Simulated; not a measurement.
The system is OsSe2.

```
Os Se
1.0
     5.94600    0.00000    0.00000
     0.00000    5.94600    0.00000
     0.00000    0.00000    5.94600
Os Se
4 8
Direct
  0.00000 0.50000 0.50000
  0.50000 0.50000 0.00000
  0.50000 0.00000 0.50000
  0.00000 0.00000 0.00000
  0.38200 0.11800 0.88200
  0.11800 0.88200 0.38200
  0.88200 0.38200 0.11800
  0.61800 0.61800 0.61800
  0.61800 0.88200 0.11800
  0.88200 0.11800 0.61800
  0.11800 0.61800 0.88200
  0.38200 0.38200 0.38200
```

| Item | Value |
| --- | --- |
| Program | unnamed code |
| Task | single point |
| Functional | PBE |
| Potentials or basis | built-in PAW |
| Cutoff | 420 eV (not typed: the program's choice for these potentials) |
| k mesh | 5 × 5 × 5 |
| Occupations | fermi-dirac, width 0.05 eV |
| Spin | no spin polarisation |

On this cell: pressure 5.4 GPa; largest force 0.707 eV/Å; band gap on the k mesh 0.17 eV, indirect (least direct gap 0.54 eV).

The same run follows on a disturbed copy (atoms moved at random, drawn with an rms of 0.05 Å):

```
Os Se
1.0
     5.94600    0.00000    0.00000
     0.00000    5.94600    0.00000
     0.00000    0.00000    5.94600
Os Se
4 8
Direct
  0.99727 0.50311 0.49802
  0.49526 0.50193 0.99753
  0.49555 0.00256 0.50311
  0.99832 0.99652 0.00739
  0.38403 0.12168 0.87701
  0.11002 0.88488 0.38558
  0.88536 0.39048 0.11916
  0.62325 0.62285 0.62519
  0.62284 0.87924 0.12716
  0.88767 0.11944 0.61450
  0.11508 0.61010 0.88013
  0.38377 0.38031 0.37779
```

Task: What changes?

Result: The energy moves by +19.6 meV/atom; pressure 5.8 GPa; largest force 1.751 eV/Å; band gap on the k mesh 0.11 eV, indirect (least direct gap 0.40 eV).

Forces on the atoms (eV/Å):
```
Os   0.423 -0.140  0.333
Os   0.747 -0.166  0.267
Os   0.586 -0.181 -0.315
Os   0.303  0.459 -0.720
Se  -0.606 -0.063  0.412
Se   1.264 -0.723 -0.726
Se  -1.010 -1.355  0.320
Se  -0.365  0.235 -0.166
Se  -0.300 -0.010 -0.201
Se  -1.227  0.517  1.137
Se   0.743  1.367 -0.324
Se  -0.559  0.059 -0.018
```

Stress tensor (GPa, compression positive):
```
 5.26  0.07 -1.02
 0.07  5.41 -0.06
-1.02 -0.06  6.85
```

Caveats: odd divisions of the mesh miss points on the zone boundary, where band edges often lie, so the gap on the mesh can be too wide; spin-orbit coupling is left out, which moves the levels of the heavy elements.

A k mesh can miss the band edges.

Of two timed runs behind this (PBE single point; inputs of 12 atoms), the shorter took 3.1 s of wall time and the longer 34 s, on 4 threads of Arm Neoverse V2. Launch command: `dft run input.yaml --threads 4 --pin off --max-ram 11264MiB --backend cpu --events-out ev --progress --plain --runs-dir out`. The hosts were shared, and the program was a development build.
